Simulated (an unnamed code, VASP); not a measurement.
# Two plane-wave programs on NiO

Contents of INCAR:

```
SYSTEM = NiO
  PREC = Accurate
  ENCUT = 520
  EDIFF = 1E-6
  ISMEAR = 0
  SIGMA = 0.05
  LREAL = .False.
  LASPH = .True.
  NELM = 150
  ALGO = Normal
  ISIF = 2
  LWAVE = .False.
  LCHARG = .True.
  LMAXMIX = 4
  LDAU = .True.
  LDAUTYPE = 1
  LDAUL = 2 -1
  LDAUU = 5 0
  LDAUJ = 0.9 0
  LDAUPRINT = 1
  LELF = .True.
  LVHAR = .True.
  NBANDS = 24
```

The input KPOINTS:

```
regular mesh
0
Gamma
  8 8 8
  0 0 0
```

Contents of POSCAR:

```
NiO
1.0
    0.0000000000      2.0913095100      2.0913095100
    2.0913095100      0.0000000000      2.0913095100
    4.1826190200      4.1826190200      0.0000000000
Ni O
2 2
Direct
    0.0000000000      0.0000000000      0.0000000000
    0.0000000000      0.0000000000      0.5000000000
    0.5000000000      0.5000000000      0.2500000000
    0.5000000000      0.5000000000      0.7500000000
```

Input for the unnamed code:

```yaml
crystal:
  lattice:
    - [0.0, 2.09130951, 2.09130951]
    - [2.09130951, 0.0, 2.09130951]
    - [4.18261902, 4.18261902, 0.0]
  atoms:
    - { symbol: Ni, position: [0.0, 0.0, 0.0] }
    - { symbol: O, position: [0.5, 0.5, 0.25] }
    - { symbol: Ni, position: [0.0, 0.0, 0.5] }
    - { symbol: O, position: [0.5, 0.5, 0.75] }
basis:
  ecutwfc: 420
  ecutrho_ratio: 4
kpoints:
  mp_grid: { grid: [8, 8, 8] }
hamiltonian:
  xc: lda
  hubbard:
    sites:
      - { site: 0, l: d, u: 5.0, j: 0.9 }
      - { site: 2, l: d, u: 5.0, j: 0.9 }
scf:
  occupations: { method: gaussian, width: 0.05 }
  lower_state_search: "off"
  max_iter: 150
output:
  forces: true
  stress: true
  eigenvalues: true
  populations: true
  hubbard: { sites: [{ site: 0, l: d }, { site: 2, l: d }] }
```

Alike in both runs: task single point; functional LDA; k mesh 8 × 8 × 8; occupations gaussian, width 0.05 eV; no spin polarisation; Hubbard terms Ni d U = 5.0 eV, J = 0.9 eV.

|  | VASP | unnamed code |
| --- | --- | --- |
| version | VASP 6.6.1 | unnamed code |
| potentials or method | VASP PAW LDA potentials, release 64 (Ni, O) | scalar-relativistic, plane waves, PAW |
| plane-wave cutoff (eV) | 520 | 420 |
| valence electrons in the cell | 32 | 48 |

|  | VASP | unnamed code | unnamed code less VASP |
| --- | --- | --- | --- |
| gap on the k mesh at the Fermi level (eV) | none | none | - |
| pressure (GPa) | -26.9 | -20.5 | +6.41 |

The programs project onto different local orbitals, so the same U acts differently. A gap of «none» marks a metal or a gap that the smearing closes. The two sets of potentials don't hold the same shells in valence. The unnamed code warned: «filled_band_counts_differ_across_k_points».

Caveats: the run has no spin polarisation; U without spin polarisation on a metal has little footing. Spin polarisation is off, so any magnetic state and its effect on volume and gap are missing.

Time and hardware:

|  | unnamed code | VASP |
| --- | --- | --- |
| wall time | 4.4 s | not given |
| run on | 2 threads | 1 core |
| processor | Arm Neoverse V1 | AMD EPYC 9R45 (Zen 5) |
| launch command | `dft run input.yaml --threads 2 --pin off --max-ram 3072MiB --backend cpu --events-out ev --progress --plain --runs-dir out` | `mpirun -np 1 vasp_std > vasp.out` |

Each time is that of a single run on a shared host, so it is rough. A run may also have computed things that aren't shown. The unnamed code was a development build.
